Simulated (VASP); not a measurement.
Runs of VASP 6.6.1 on LaHg. Symmetry: Pm-3m, No. 221, cubic system. The conventional cell has a = 3.864 Å, b = 3.864 Å, c = 3.864 Å, α = 90.00°, β = 90.00°, γ = 90.00°. Around La (site symmetry m-3m) lie 8 Hg at 3.35 Å. Around Hg (site symmetry m-3m) lie 8 La at 3.35 Å. 

```csv
task,cell,cutoff (eV),smearing,gap on the mesh (eV),pressure (GPa),relaxed volume (Å³/atom)
single point,cell and atoms relaxed tightly for response,520,fermi-dirac 0.15 eV,none,0.0,-
relaxation of cell and atoms,relaxed,600,gaussian 0.1 eV,none,0.0,29.99
relaxation of cell and atoms,relaxed from: cell and atoms relaxed tightly for response,600,fermi-dirac 0.15 eV,none,0.0,(a)
single point,"Pm-3m, 30.02 Å³/atom",520,gaussian 0.1 eV,none,-0.1,-
```

Alike in all rows: level PBE; potentials or basis VASP PAW PBE potentials, release 64 (La, Hg); no spin polarisation; k mesh 12 × 12 × 12.

Question: Estimate the missing entries.

Answer: (a) 30.13.

A k mesh can miss the band edges, and the runs leave out spin-orbit coupling on Hg, La.

A gap of «none» marks a metal or a gap under the smearing width.

Wall-clock times with 2 atoms in the input: PBE single point (2 runs), 54 to 57 s each; PBE cell relaxation (2 runs), 86 s to 3.3 min each. They ran on one MPI rank of Intel Xeon Platinum 8488C (Sapphire Rapids). The times give a sense of scale, and aren't a controlled comparison. The hosts were shared, so the times are rough.
